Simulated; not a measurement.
TiPd under pressure: fit and missing row

TiPd, Pm-3m, a = 3.176 Å. The structure is a COD entry; whether it is the stable form wasn't checked. The program: PBE, PAW, 420 eV, Γ-centred 14×14×14 mesh on 2 atoms, Gaussian smearing 0.10 eV; no spin polarisation. Cell and atoms are relaxed at each pressure, and no other structure is tried, so the rows at high pressure may lie past a change of phase.

| V (Å³/atom) | P (GPa) |
| --- | --- |
| 13.413 | 39.99 |
| 14.429 | 20.00 |
| ? | 10.00 |
| 15.529 | 5.00 |
| 15.812 | 1.99 |
| 16.015 | 0.00 |
| 16.234 | -2.01 |

Question: Take V0 = 16.015 Å³/atom, fit the third-order Birch–Murnaghan form to the other rows, and predict the missing volume.

Answer: With the Eulerian strain f = ½[(V0/V)^(2/3) − 1] and y = P/[3f(1 + 2f)^(5/2)], the form is the line y = B0 + 1.5 B0 (B0′ − 4) f. Rows (f, y): 0.06274, 158.1; 0.03600, 155.6; 0.01038, 152.5; 0.00427, 152.1; -0.00451, 152.0. Means f = 0.02178, y = 154.06; Σ(Δf)² = 0.003008, ΣΔfΔy = 0.2936; the slope is their ratio. y = 151.9 + 97.63 f GPa, so B0 = 151.9 GPa and B0′ = 4 + 2 × (97.63)/(3 × 151.9) = 4.43. P = 10.00 GPa is met at f = 0.01968 (y = 153.82), so V = V0 (1 + 2f)^(−3/2) = 15.114 Å³/atom. The run gave 15.114 Å³/atom, the same to the digits shown.

Cost: 7 of the runs behind this (inputs of 2 atoms) took 14 to 18 s of wall time each (median 16 s), on one thread of Arm Neoverse V1 (where recorded). Of these: PBE cell relaxation, 18 s. Launch command of the longest: `dft run input.yaml --threads 1 --pin off --max-ram 2560MiB --backend cpu --events-out ev --progress --plain --runs-dir out`. Some hosts were shared, and the program was a development build.
